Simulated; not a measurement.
# HgO: what changed settings do

The reference input for the program (plane-wave DFT with PAW):

```yaml
crystal:
  lattice:
    - [0.0, 2.466883, 2.466883]
    - [2.466883, 0.0, 2.466883]
    - [2.466883, 2.466883, 0.0]
  atoms:
    - { symbol: Hg, position: [0.0, 0.0, 0.0] }
    - { symbol: O, position: [0.5, 0.5, 0.5] }
basis:
  ecutwfc: 420
kpoints:
  mp_grid: { grid: [8, 8, 8] }
hamiltonian:
  xc: pbe
scf:
  occupations: { method: gaussian, width: 0.1 }
output:
  forces: true
  stress: true
  eigenvalues: true
```

Command:

```bash
dft run input.yaml --threads 1 --pin off --max-ram 1331MiB --backend cpu --events-out ev --progress --plain --runs-dir out
```

The run converges in 6 SCF iterations on 29 irreducible k-points: pressure -0.82 GPa, no gap.

These settings were drawn at random to show what each does; none of the numbers is a converged property of the crystal. Each trial's input is given as a difference from the reference's; energies are extrapolated to zero smearing where there is one, and pressure is positive in compression.

**Question.** Trial 1:

```diff
 basis:
-  ecutwfc: 420
+  ecutwfc: "0.4 keV"
+  precision: f64
 hamiltonian:
-  xc: pbe
+  xc: r2scan
+  hubbard: { sites: [{ species: Hg, l: d, u_eff: 0.52 }] }
 scf:
+  n_extra_bands: 2
+  max_iter: 79
```

What does the program give?

**Answer.** The program refuses the input:

```text
Error: YAML parse error: error: line 10 column 12: unknown unit factor `keV`
```

Next try, with these keys changed back:

```diff
 basis:
-  ecutwfc: "0.4 keV"
+  ecutwfc: 500
```

The run converges in 8 SCF iterations on 29 irreducible k-points: pressure -5.58 GPa, no gap. It warns that the count of filled bands differs between k-points. Under a U the state reached may not be the lowest.

**Question.** Trial 2:

```diff
 crystal:
   atoms:
-    - { symbol: Hg, position: [0.0, 0.0, 0.0] }
+    - { symbol: Hg, position: [0.0, 0.0, 0.0], spin: 5.0 }
 scf:
+  lower_state_search: "off"
+  eigensolver: { kind: cg }
+  max_iter: 99
 output:
+  populations: true
+magnetization:
+  spin_polarized: true
+  magnetic_field: 300
```

What happens?

**Answer.** The program refuses the input:

```text
Error: YAML parse error: error: line 18 column 24: unknown variant `cg`, expected one of auto, dense, davidson, support_functions
```

Next try, with these keys changed back:

```diff
 scf:
-  eigensolver: { kind: cg }
```

The run converges in 15 SCF iterations on 29 irreducible k-points: pressure -0.82 GPa, no gap, cell moment 0.02 μB (in the typed magnetic field). It warns that the starting moments were lost.

**Question.** Trial 3:

```diff
 crystal:
   atoms:
-    - { symbol: Hg, position: [0.0, 0.0, 0.0] }
+    - { symbol: Hg, position: [0.0, 0.0, 0.0], spin: 5.0 }
 basis:
-  ecutwfc: 420
+  ecutwfc: "9 Ha"
+  precision: f64
 kpoints:
-  mp_grid: { grid: [8, 8, 8] }
+  mp_grid: { grid: [2, 2, 2] }
+  band_path: { path: [[0, 0, 0], [0.5, 0, 0], [0.5, 0.5, 0.5]], npoints: 8 }
 hamiltonian:
-  xc: pbe
+  xc: pbesol
 scf:
-  occupations: { method: gaussian, width: 0.1 }
+  occupations: { method: methfessel_paxton, width: 0.092 }
+  lower_state_search: "off"
+  n_extra_bands: 8
+  mixing: { algorithm: msr1, beta: 0.2 }
+  initial_density: { chi_scale: 0, normalization: atom }
+  max_iter: 64
 output:
+  populations: true
+magnetization:
+  spin_polarized: true
```

What does the program give?

**Answer.** The run converges in 22 SCF iterations on 3 irreducible k-points: pressure -0.89 GPa (unreliable at so low a cutoff), no gap, cell moment 0.23 μB. It warns that the cutoff lies under the recommended one, 420 eV for these potentials; that the starting moments were lost; that the state wasn't tested for a lower one.

**Question.** Trial 4:

```diff
 kpoints:
+  band_path: { path: [VBM, CBM], npoints: 5 }
 hamiltonian:
+  dispersion: d3bj
 scf:
+  lower_state_search: "off"
+magnetization:
+  spin_polarized: true
```

What does the program give?

**Answer.** The run converges in 11 SCF iterations on 29 irreducible k-points: pressure -3.70 GPa, no gap, cell moment 0.00 μB. It warns that no starting moments were given; that the state wasn't tested for a lower one.